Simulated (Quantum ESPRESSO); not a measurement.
The system is YSe.

```
Y Se
1.0
     0.00000    2.85150    2.85150
     2.85150    0.00000    2.85150
     2.85150    2.85150    0.00000
Y Se
1 1
Direct
  0.50000 0.50000 0.50000
  0.00000 0.00000 0.00000
```

| Item | Value |
| --- | --- |
| Program | Quantum ESPRESSO 7.5 |
| Task | single point |
| Functional | PBE |
| Potentials or basis | SSSP 1.3 efficiency PBE |
| Cutoff | 748 eV |
| Density cutoff | 5987 eV |
| k mesh | 8 × 8 × 8 |
| Occupations | fermi-dirac, width 0.05 eV |
| Spin | no spin polarisation |

On this cell: pressure 3.0 GPa; largest force zero by symmetry; band gap on the k mesh none (metal or under the smearing width).

The same run follows on a disturbed copy (atoms moved at random, drawn with an rms of 0.05 Å):

```
CELL_PARAMETERS angstrom
0.00000 2.85150 2.85150
2.85150 0.00000 2.85150
2.85150 2.85150 0.00000
ATOMIC_POSITIONS crystal
Y 0.50499 0.50259 0.50176
Se 0.99530 0.01684 0.00521
```

Question: What does the disturbed cell give?

Answer: The energy (extrapolated to zero smearing) moves by +5.4 meV/atom; pressure 3.1 GPa; largest force 0.388 eV/Å; band gap on the k mesh none (metal or under the smearing width).

Forces on the atoms (eV/Å):
```
Y    0.356 -0.124  0.091
Se  -0.356  0.124 -0.091
```

Stress tensor (GPa, compression positive):
```
 3.34  0.03 -0.02
 0.03  3.06  0.01
-0.02  0.01  3.04
```

Timing: of two timed runs behind this (PBE single point; inputs of 2 atoms), the shorter took 20 s of wall time and the longer 1.8 min, on one thread of Intel Xeon Platinum 8488C (Sapphire Rapids). Launch command: `OMP_NUM_THREADS=1 pw.x -in pw.in > pw.out`. The hosts were shared, so the times are rough.
